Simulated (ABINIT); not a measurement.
Write the native input for ABINIT 10.8.3 (patched build) that does the following.

```
Task                : equation of state
Functional          : PBE
Potentials or basis : PseudoDojo NC SR PBE v0.4.1 standard
Cutoff              : 1034 eV
k mesh              : 11 × 11 × 11
Occupations         : fermi-dirac, width 0.05 eV
Spin                : no spin polarisation
```

Au:

```
CELL_PARAMETERS angstrom
0.00000 2.03500 2.03500
2.03500 0.00000 2.03500
2.03500 2.03500 0.00000
ATOMIC_POSITIONS crystal
Au 0.00000 0.00000 0.00000
```

The input as run:

run.abi

```
# Datasets: one volume each
ndtset 7
getwfk -1
scalecart1 3*0.9795861087
scalecart2 3*0.9864848297
scalecart3 3*0.9932883884
scalecart4 3*1.0000000000
scalecart5 3*1.0066227096
scalecart6 3*1.0131594038
scalecart7 3*1.0196128224

# Pseudopotentials
pp_dirpath "./"
pseudos "Au.upf"

# Structure
acell 3*1.0
rprim
     0.0000000000     3.8455926636     3.8455926636
     3.8455926636     0.0000000000     3.8455926636
     3.8455926636     3.8455926636     0.0000000000
ntypat 1
znucl 79
natom 1
typat 1
xred
     0.0000000000     0.0000000000     0.0000000000

# Plane-wave basis
ecut 38.0

# k points
kptopt 1
ngkpt 11 11 11
nshiftk 1
shiftk 0.0 0.0 0.0

# Exchange and correlation
ixc 11

# Bands and occupations
nband 14
occopt 3
tsmear 0.00183747

# SCF cycle
nstep 100
tolvrs 1.0e-10

# Output
iomode 3
prtwf 1
prtden 0
prteig 0
prtebands 0
enunit 2
```

Potentials or basis: PseudoDojo NC SR PBE v0.4.1 standard.

Launch:

```sh
$ abinit run.abi > log 2>&1
```

Results of the run:

The equilibrium volume is 17.91 Å³/atom (rough: see the caveat) and the bulk modulus is 143 GPa (rough).

Caveat: pressures at fixed basis lie under the slope of the energies; the minimum lies near or beyond the end of the volumes run.

It took 3.9 min on 1 thread of Arm Neoverse N1 (shared host), peak memory 0.11 GiB.
